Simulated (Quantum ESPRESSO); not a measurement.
**NbRh under changes of volume**

One of the cells (15.383 Å³/atom); the others are scaled copies at fixed shape and fractional positions:

```
Rh Nb
1.0
     2.84200    0.00000    0.00000
     0.00000    2.84200    0.00000
     0.00000    0.00000    3.80900
Rh Nb
1 1
Direct
  0.50000 0.50000 0.50000
  0.00000 0.00000 0.00000
```

```yaml
Program: Quantum ESPRESSO 7.5
Functional: LDA
Potentials_or_basis: GBRV 1.5 LDA
Cutoff: 612 eV
Density_cutoff: 4898 eV
k_mesh: 9 × 9 × 7
Occupations: fermi-dirac, width 0.05 eV
Spin: no spin polarisation
```

```csv
volume (Å³/atom),energy over the lowest point (meV/atom),pressure (GPa)
14.460,17.78,10.5
14.767,?,?
15.075,0.00,-1.2
15.383,6.65,-6.1
15.690,22.28,-10.4
15.998,45.84,-14.4
16.306,76.58,-17.9
```

Problem. What does the run at 14.767 Å³/atom give?

Solution. Energy over the lowest point 3.31 meV/atom; pressure 4.3 GPa.

Worked out: A Birch-Murnaghan fit of order 3 (a polynomial in V^(-2/3)) to the other rows has its minimum at 15.02 Å³/atom with B0 = V·E''(V) = 259 GPa and B' = 4.5 at fixed shape and positions, which overstates the stiffness. It gives 3.31 meV/atom at 14.767 Å³/atom, against the run's 3.31, and -dE/dV = 4.5 GPa, against 4.3.

Energies are extrapolated to zero smearing.

Cost: 7 timed runs behind this (LDA single point; inputs of 2 atoms) needed 9.7 to 11 s of wall time each (median 10 s), on 2 MPI ranks of Arm Neoverse V2. Launch command: `OMP_NUM_THREADS=1 mpirun -n 2 pw.x -nk 2 -in pw.in > pw.out`. The hosts were shared with other jobs.
